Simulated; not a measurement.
## AgNO$_{3}$: pressure against volume

AgNO$_{3}$, R3m, a = 5.154 Å, c = 8.366 Å. The structure is a COD entry; whether it is the stable form wasn't checked. The program: PBE+D3(BJ), PAW, 420 eV, Γ-centred 6×6×6 mesh on 5 atoms, Gaussian smearing 0.02 eV; no spin polarisation. Shape and atoms are relaxed at each volume; pressure is positive in compression.

| V (Å³/atom) | P (GPa) |
| --- | --- |
| 11.291 | ? |
| 11.676 | 3.92 |
| 12.061 | 2.40 |
| 12.446 | 1.10 |
| 12.831 | 0.01 |
| 13.216 | -0.90 |
| 13.601 | -1.62 |
| 14.114 | -2.05 |

Task: Take V0 = 12.831 Å³/atom, count pressures from its P0 = 0.01 GPa, fit the third-order Birch–Murnaghan form to the other rows, and predict the missing pressure.

Result: With the Eulerian strain f = ½[(V0/V)^(2/3) − 1] and y = (P − P0)/[3f(1 + 2f)^(5/2)], the form is the line y = B0 + 1.5 B0 (B0′ − 4) f. Rows (f, y): 0.03245, 34.3; 0.02106, 34.1; 0.01026, 33.7; -0.00976, 32.6; -0.01905, 31.4; -0.03078, 26.1. Means f = 0.0006967, y = 32.033; Σ(Δf)² = 0.003004, ΣΔfΔy = 0.3233; the slope is their ratio. y = 31.96 + 107.6 f GPa, so B0 = 32.0 GPa and B0′ = 4 + 2 × (107.6)/(3 × 31.96) = 6.24. At V = 11.291, f = 0.04449, y = 36.75 and P = 6.08 GPa. The run gave 5.71 GPa, so the fit is 0.37 GPa too high, 4.8 % of the span of the series, against an rms of 0.10 GPa on the fitted rows. The row lies outside the fitted range. A fourth-order term fitted to the same rows gives P = 5.28 GPa at this row's volume (the line 6.08, the run 5.71), no gain.

Cost: 8 runs of about 1.6 core-minutes in all, on AMD EPYC 9R45 (Zen 5) (shared hosts).